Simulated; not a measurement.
A relaxation computed with an electronic-structure code, from input to last step.

```yaml
crystal:
  lattice:
    - [-1.5714587208, 1.5714587208, 3.9089990095]
    - [1.5714587208, -1.5714587208, 3.9089990095]
    - [1.5714587208, 1.5714587208, -3.9089990095]
  atoms:
    - { symbol: Ta, position: [0.0, 0.0, 0.0] }
    - { symbol: Ni, position: [0.3339465185, 0.3339465185, 0.0] }
    - { symbol: Ni, position: [0.6660534815, 0.6660534815, 0.0] }
basis:
  ecutwfc: 420
kpoints:
  mp_grid: { grid: [18, 18, 18] }
hamiltonian:
  xc: pbe
scf:
  occupations: { method: gaussian, width: 0.1 }
output:
  forces: true
  stress: true
  eigenvalues: true
relax:
  adjacent_minimum: "off"
  f_tol: 0.01
  max_steps: 30
  cell: { stress_tol: 0.1, fix: [volume] }
```

```bash
dft run input.yaml --threads 1 --pin off --max-ram 2560MiB --backend cpu --events-out ev --progress --plain --runs-dir out
```

The calculation used DFT PBE, scalar-relativistic, plane waves, PAW.

The volume is held at 0.97 times that of the relaxed cell.

Of 4 frames 3 are shown, positions in Å and forces in eV/Å; the SCF threshold varies from step to step. Steps run on the plane waves of an earlier cell, with a Pulay correction in the pressure. The basis is chosen afresh for the last frame, the zero of the energies, and at times for earlier ones too; energy and pressure step there, also at an unchanged geometry. Spin polarisation was left out; whether the Ni atoms would carry moments isn't shown by this run.

```xyz
3
Lattice="-1.5715 1.5715 3.9090 1.5715 -1.5715 3.9090 1.5715 1.5715 -3.9090" Properties=species:S:1:pos:R:3:forces:R:3 pbc="T T T" step=1 free_energy_over_end_meV_per_atom=0.19 pressure_GPa=7.11
Ta    0.0000    0.0000    0.0000    0.0000    0.0000    0.0000
Ni    0.0000    0.0000    2.6108    0.0000    0.0000   -0.0868
Ni    0.0000    0.0000    5.2072    0.0000    0.0000    0.0868
3
Lattice="-1.5708 1.5708 3.9122 1.5708 -1.5708 3.9122 1.5708 1.5708 -3.9122" Properties=species:S:1:pos:R:3:forces:R:3 pbc="T T T" step=2 free_energy_over_end_meV_per_atom=0.04 pressure_GPa=7.02
Ta    0.0000    0.0000    0.0000    0.0000    0.0000    0.0000
Ni    0.0000    0.0000    2.6097    0.0000    0.0000   -0.0404
Ni    0.0000    0.0000    5.2146    0.0000    0.0000    0.0404
3
Lattice="-1.5706 1.5706 3.9133 1.5706 -1.5706 3.9133 1.5706 1.5706 -3.9133" Properties=species:S:1:pos:R:3:forces:R:3 pbc="T T T" step=4 free_energy_over_end_meV_per_atom=0.00 pressure_GPa=6.96
Ta    0.0000    0.0000    0.0000    0.0000    0.0000    0.0000
Ni    0.0000    0.0000    2.6077    0.0000    0.0000    0.0002
Ni    0.0000    0.0000    5.2189    0.0000    0.0000   -0.0002
```

Time: 41 s on 1 thread of AMD EPYC 9R45 96-Core Processor (Zen 5) (shared host), peak memory 0.73 GiB.

Spin–orbit coupling is left out, which can shift energies with elements as heavy as these.